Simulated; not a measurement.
# Straining CuPd

Level of theory: DFT PBE, scalar-relativistic, plane waves, PAW. (420 eV cutoff, 14×14×14 k-mesh, Gaussian smearing of 0.10 eV, no spin polarisation)

Starting point, cell and atoms relaxed:

```xyz
2
Lattice="3.0148 0.0000 0.0000 0.0000 3.0148 0.0000 0.0000 0.0000 3.0148" Properties=species:S:1:pos:R:3 pbc="T T T"
Cu    0.0000    0.0000    0.0000
Pd    1.5074    1.5074    1.5074
```

Deformation: uniaxial strain along c, with the lengths of a and b and the atoms relaxed and the angles held, all within the symmetry that the strain leaves. Energies are extrapolated to zero smearing.

| strain (%) | ΔE (meV/atom) | a (Å) | b (Å) | c (Å) |
| --- | --- | --- | --- | --- |
| -3.0 | 2.1 | 3.056 | 3.056 | 2.924 |
| -2.0 | 0.9 | 3.042 | 3.042 | 2.954 |
| -1.0 | 0.2 | 3.028 | 3.028 | 2.985 |
| +0.0 | 0.0 | 3.015 | 3.015 | 3.015 |
| +1.0 | 0.2 | 3.001 | 3.001 | 3.045 |
| +2.0 | 0.8 | 2.988 | 2.988 | 3.075 |
| +3.0 | 1.6 | 2.974 | 2.974 | 3.105 |

Q: What stiffness (1/V) d²E/dε² at zero strain does a cubic fit over all points give?

A: A cubic fit gives (1/V) d²E/dε² = 49 GPa at zero strain (Young's modulus along this axis, angles held).

Q: How does the free axis a answer a small strain?

A: Between the innermost points its strain is -0.45 times the applied one.

Wall time of the runs with 2 atoms in the input, where recorded: PBE single point, 4.1 s; PBE cell relaxation (6 runs), 27 to 29 s each. They ran on one thread (processor not recorded). Each time covers all that its run computed. The program was a development build.
